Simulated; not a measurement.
Sr2CuO3:

```
Sr Cu O
1.0
    -1.74250    1.95600    6.34400
     1.74250   -1.95600    6.34400
     1.74250    1.95600   -6.34400
Sr Cu O
2 1 3
Direct
  0.85240 0.35240 0.50000
  0.14760 0.64760 0.50000
  0.50000 0.00000 0.50000
  0.00000 0.00000 0.00000
  0.65400 0.15400 0.50000
  0.34600 0.84600 0.50000
```

* Program: an electronic-structure code
* Task: relaxation of cell and atoms
* Functional: BLYP
* Potentials or basis: built-in PAW
* Cutoff: 420 eV (not typed: the program's choice for these potentials)
* k mesh: 10 × 10 × 10
* Occupations: fermi-dirac, width 0.05 eV
* Spin: no spin polarisation

At the start: volume 14.41 Å³/atom.

**Question.** How do energy, volume and symmetry change on relaxing?

**Answer.** It ends after 9 steps and the volume is 15.42 Å³/atom (+7.0 %); space group Immm (No. 71, to 0.05 Å).

Step by step:
```csv
step,energy change (eV),largest force (eV/Å),volume (Å³)
1,0.0000,0.3127,86.49
2,-0.0701,0.2983,93.41
3,-0.1023,0.1264,92.28
4,-0.1060,0.0686,91.94
5,-0.1064,0.0351,92.04
6,-0.1067,0.0029,92.07
7,-0.1321,0.0030,92.07
8,-0.1313,0.0058,92.51
9,-0.1328,0.0057,92.51
```

Final structure:
```yaml
crystal:
  lattice:
    - [-1.79607, 2.01111, 6.40295]
    - [1.79607, -2.01111, 6.40295]
    - [1.79607, 2.01111, -6.40295]
  atoms:
    - { symbol: Sr, position: [0.85304, 0.35304, 0.50000] }
    - { symbol: Sr, position: [0.14696, 0.64696, 0.50000] }
    - { symbol: Cu, position: [0.50000, 0.00000, 0.50000] }
    - { symbol: O, position: [0.00000, 0.00000, 0.00000] }
    - { symbol: O, position: [0.65496, 0.15496, 0.50000] }
    - { symbol: O, position: [0.34504, 0.84504, 0.50000] }
```

Caveat: the plane-wave basis is chosen anew once the cell has moved, so the energies of steps on either side of that aren't comparable; the pressure holds a Pulay correction of +0.5 GPa for the finite cutoff; the run has no spin polarisation; the PAW data sets come from PBE, with cores solved anew for the run's functional, which leaves a small shift of forces and pressure.

Cost: the BLYP cell relaxation behind this (6 atoms in its input) took 1.9 min of wall time on 2 threads of Intel Xeon Platinum 8259CL (Skylake/Cascade Lake), with a peak memory of 0.73 GiB. The command was `dft run input.yaml --threads 2 --pin off --max-ram 5632MiB --backend cpu --events-out ev --progress --plain --runs-dir out`. The host was shared with other jobs. The program was a development build.
